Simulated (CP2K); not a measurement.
Crystal: MgO.

```
Mg O
1.0
     2.96561    0.00000    0.00000
     1.48280    2.56829    0.00000
     1.48280    0.85610    2.42141
Mg O
1 1
Direct
  0.00000 0.00000 0.00000
  0.50000 0.50000 0.50000
```

The cell is a database's computed one.

Base run:

| Quantity | Value |
| --- | --- |
| Program | CP2K 2026.2 |
| Functional | rev-vdW-DF2 |
| Potentials or basis | POTENTIAL_UZH Mg GTH-PBE-q10, O GTH-PBE-q6; TZVP-MOLOPT-PBE-GTH basis |
| Density cutoff | 19048 eV |
| k mesh | 11 × 11 × 11 |
| Occupations | fermi-dirac, width 0.05 eV |
| Spin | no spin polarisation |

Its results: band gap on the k mesh 4.84 eV, direct; pressure 8.3 GPa.

Problem. The run is repeated on the same cell with these changes: functional from rev-vdW-DF2 to BLYP. What comes out?

Solution. Band gap on the k mesh 5.04 eV, direct; pressure 13.4 GPa.

Caveats: the potentials were made for another functional, which shifts forces and pressure; the basis of atomic orbitals isn't converged, which shifts pressures, moduli and gaps; the run breaks the cell's symmetry a little (some runs).

Wall-clock times with 2 atoms in the input: BLYP band structure, 43 s; rev-vdW-DF2 band structure, 45 s. They ran on one thread of Arm Neoverse V1. Launch command: `OMP_NUM_THREADS=1 cp2k.psmp -i mgo_bands.inp -o mgo_bands.out`. Each time covers all that its run computed. The hosts were shared with other jobs.
